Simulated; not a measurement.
## Relaxing protactinium (body-centred tetragonal)

The calculation used DFT, revPBE, plane waves (420 eV) with PAW, scalar-relativistic. (PAW data from PBE, frozen cores regenerated.)

k-point mesh 13×13×11, Fermi-Dirac smearing 0.1 eV, no spin polarisation. The volume is held at 100.0 % of the element's usual volume; shape and atoms relax.

Starting structure:

```
Pa
1.0
    -1.96246    1.96246    1.61896
     1.96246   -1.96246    1.61896
     1.96246    1.96246   -1.61896
Pa
1
Direct
  0.00000 0.00000 0.00000
```

Task: What cell and pressure does it end with?

Result: C2/m (spin ignored) with a = 3.942 Å, c = 3.210 Å (c/a = 0.814), at 0.8 GPa.

Task: How much energy does the relaxation gain?

Result: 1.7 meV per atom.

Path of the relaxation (the plane waves are chosen anew near the end, which can shift the energy a little):

| step | E − E(final) (meV/atom) | V (Å³/atom) | P (GPa) | max force (eV/Å) |
| --- | --- | --- | --- | --- |
| 0 | 1.65 | 24.940 | 0.78 | 0.000 |
| 1 | 1.15 | 24.940 | 0.85 | 0.000 |
| 2 | -0.01 | 24.940 | 0.81 | 0.000 |
| 3 | 0.00 | 24.940 | 0.81 | 0.000 |

The k-point mesh keeps fewer symmetry operations than the starting structure has, so the cell can leave it.

Run time: the revPBE relaxation behind this took 16 s of wall time on 4 threads (processor not recorded). The program was a development build.
